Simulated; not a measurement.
ZnS: zone-centre modes at 1 GPa

These are results of an electronic-structure code, DFT PBE, scalar-relativistic, plane waves, PAW, not measurements. Settings: 420 eV plane-wave cutoff, Γ-centred 10×10×10 mesh, fixed occupations. No spin polarisation. Phonons by linear response, acoustic sum rule imposed.

The cell, relaxed at 1 GPa:
```
CELL_PARAMETERS angstrom
0.00000 2.70906 2.70906
2.70906 0.00000 2.70906
2.70906 2.70906 0.00000
ATOMIC_POSITIONS crystal
Zn 0.00000 0.00000 0.00000
S 0.75000 0.75000 0.75000
```

Question: Is this structure stable against zone-centre distortions?

Answer: Yes, at Γ: no optical mode is imaginary. Strains and other wave vectors aren't tested by this run.

Question: List the optical modes at Γ without the LO field (i marks imaginary ones).

Answer:
```csv
frequency (cm⁻¹),degeneracy,IR intensity of the level ((D/Å)²/amu)
267,3,12.93
```

Cost: 1 run of about 0.63 core-minutes, on Intel Xeon 6975P-C (Granite Rapids) (shared hosts).